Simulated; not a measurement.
Property card for Li7NbO6

The calculation used an electronic-structure code, DFT r2SCAN, scalar-relativistic, plane waves, PAW.

Cutoff 500 eV; k points 6×6×6 on the computed 14-atom cell (Γ-centred); Gaussian smearing, width 0.02 eV; no spin polarisation.

The structure is relaxed at this level of theory with its symmetry kept. Whether it is the stable form of this composition wasn't checked.

```cif
data_structure
_symmetry_space_group_name_H-M 'R3:H'
_symmetry_Int_Tables_number 146
_cell_length_a 5.5151
_cell_length_b 5.5151
_cell_length_c 14.5766
_cell_angle_alpha 90.000
_cell_angle_beta 90.000
_cell_angle_gamma 120.000
_cell_volume 383.97
loop_
_atom_site_label
_atom_site_type_symbol
_atom_site_symmetry_multiplicity
_atom_site_Wyckoff_symbol
_atom_site_fract_x
_atom_site_fract_y
_atom_site_fract_z
_atom_site_occupancy
Li1 Li 9 b 0.66015 0.71533 0.21834 1
Li2 Li 9 b 0.39440 0.34853 0.11579 1
Li3 Li 3 a 0.33333 0.66667 0.01337 1
Nb1 Nb 3 a 0.66667 0.33333 0.33254 1
O1 O 9 b 0.68647 0.72148 0.08162 1
O2 O 9 b 0.37144 0.32282 0.25197 1
```

(1) Formation energy from the elements' standard states (uncorrected)?

(2) Generalised Kohn–Sham band gap?

(3) Löwdin character of the top 1 eV of the valence band?

(4) Löwdin character of the lowest 1 eV of the conduction band?

(5) Electron masses at the edge by Cartesian direction of the computed cell, whose vectors are (2.758, 1.592, 4.859), (-2.758, 1.592, 4.859), (0.000, -3.184, 4.859) Å (m_e; degenerate bands sorted by energy; no spin-orbit coupling)?

(6) Hole masses at the edge by Cartesian direction of the computed cell, whose vectors are (2.758, 1.592, 4.859), (-2.758, 1.592, 4.859), (0.000, -3.184, 4.859) Å (m_e; degenerate bands sorted by energy; no spin-orbit coupling)?

(7) Bulk modulus?

(8) Its pressure derivative?

(9) Electronic dielectric constant xx, yy, zz of the computed cell, whose vectors are (2.758, 1.592, 4.859), (-2.758, 1.592, 4.859), (0.000, -3.184, 4.859) Å (independent particles)?

## Answers

(1) -2.321 eV/atom.

(2) 4.27 eV, indirect from Γ to L.

(3) O 2p 96 %.

(4) Nb 4d 68 %, O 2p 24 %.

(5) x: 4.4; y: 1.7; z: 3.7.

(6) x: 3.8; y: 3.8; z: 0.54.

(7) 101 GPa.

(8) 4.4.

(9) 3.7, 3.7, 3.8.

Cost: 12 runs of about 2.1 core-hours in all, on Intel Xeon Processor @ 2.50GHz (Skylake/Cascade Lake) (shared hosts).